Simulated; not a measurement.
**Cs$_{2}$NaInF$_{6}$ single point**

The input, for the program (plane waves, PAW):

```yaml
crystal:
  lattice:
    - [0.0, 4.520587, 4.520587]
    - [4.520587, 0.0, 4.520587]
    - [4.520587, 4.520587, 0.0]
  atoms:
    - { symbol: Cs, position: [0.25, 0.25, 0.25] }
    - { symbol: Cs, position: [0.75, 0.75, 0.75] }
    - { symbol: In, position: [0.0, 0.0, 0.0] }
    - { symbol: Na, position: [0.5, 0.5, 0.5] }
    - { symbol: F, position: [0.771, 0.229, 0.229] }
    - { symbol: F, position: [0.229, 0.771, 0.229] }
    - { symbol: F, position: [0.229, 0.771, 0.771] }
    - { symbol: F, position: [0.771, 0.229, 0.771] }
    - { symbol: F, position: [0.229, 0.229, 0.771] }
    - { symbol: F, position: [0.771, 0.771, 0.229] }
  symmetry: { tolerance: 0.0003 }
kpoints:
  mp_grid: { grid: [5, 5, 5], shift: [0, 0, 0] }
  band_path:
    path:
      - [0.0, 0.0, 0.0]
      - [0.5, 0.0, 0.5]
      - [0.625, 0.25, 0.625]
      - [0.375, 0.375, 0.75]
      - [0.0, 0.0, 0.0]
      - [0.5, 0.5, 0.5]
      - [0.5, 0.25, 0.75]
      - [0.5, 0.0, 0.5]
    npoints: 8
magnetization:
  spin_polarized: false
scf:
  occupations: { method: methfessel_paxton, width: 0.044 }
  lower_state_search: "off"
  max_iter: 200
hamiltonian:
  pseudopotentials: { kind: paw }
  xc: r2scan
basis:
  ecutwfc: 500
  fft_grid_basis: typed
output:
  forces: true
  stress: true
  eigenvalues: true
  bader: true
  populations: true
  elf: true
  write_potential: true
  volumetric_format: npy
  dos:
    e_range: [-12, 8]
    de: 0.05
    projected: { site_lists: { Cs: [Cs], F: [F], In: [In], Na: [Na] } }
checkpoint:
  read: saved_state
```

The saved state is an earlier solution for the same cell, perhaps on another mesh. 

Output (shortened):

```
Pseudopotentials: kind: paw
Pseudopotential: Cs, paw, valence charge 9, recommended cutoff 500 eV (meta_gga), Cs.paw
Pseudopotential: In, paw, valence charge 13, recommended cutoff 500 eV (meta_gga), In.paw
Pseudopotential: Na, paw, valence charge 9, recommended cutoff 500 eV (meta_gga), Na.paw
Pseudopotential: F, paw, valence charge 7, recommended cutoff 500 eV (meta_gga), F.paw
Functional definition: r2SCAN
  exchange = r2scan_x(k0 = k0, k1 = k1, a1 = a1)
  correlation = r2scan_c
Crystal: 10 atoms, lattice volume = 184.763 Å³
Basis set: ecut = 500 eV, 4645 PW (Γ), exchange–correlation on 192×192×192 points (64 copies of the dense FFT grid, shifted against one another)
Bands: 51, of which v1, the nominal top of the filled ones, is band 41 counted from 1 (40 counted from 0)
Symmetry: 48 space group operations
Space group: Fm-3m (ITA 225), of the structure as read, at distance tolerance 1.7e-3 Å
k-points: 10 of 125
Initial density: read from a saved state, or passed on in memory by an earlier SCF of this step, an earlier step, the calling program or the single point that the run made first
Functional: x = r2scan, c = r2scan; τ floored in thin density (d = 2e-4 eV/Å³)
Free energy (F): -23343.5082 eV
Harris-Foulkes:  -23343.5082 eV  (|F-HF|=1.35e-10)
Internal energy: -23343.5082 eV  (E = F + TS)
E sigma→0 (E₀):  -23343.5082 eV
Fermi energy:    4.8185 eV
--- Stress (GPa, compression-positive) ---
       -0.3706       0.0000       0.0000
        0.0000      -0.3706       0.0000
        0.0000       0.0000      -0.3706
  P = ⅓ Tr σ = -0.3706 GPa (-3.706 kbar)
--- Löwdin populations: 10 sites ---
  site symbol       q [e]
     0     Cs      8.0210
     1     Cs      8.0210
     2     In     11.6212
     3     Na      8.2051
     4      F      7.6409
     5      F      7.6409
     6      F      7.6409
     7      F      7.6409
     8      F      7.6409
     9      F      7.6409
  spilling = 0.0035 (of n_electrons = 82.0000)
--- Bader charges: 10 sites ---
  site symbol  charge [e]  shift [e]
     0     Cs      0.9182     0.0000
     1     Cs      0.9182     0.0000
     2     In      2.1736     0.0045
     3     Na      0.9202     0.0004
     4      F     -0.8217     0.0007
     5      F     -0.8217     0.0007
     6      F     -0.8217     0.0007
     7      F     -0.8217     0.0007
     8      F     -0.8217     0.0007
     9      F     -0.8217     0.0007
```

Origin: a database entry at a rescaled volume.

Run time: the run behind this (10 atoms in its input) took 81 s (wall time) on one thread (processor not recorded). The program was a development build.
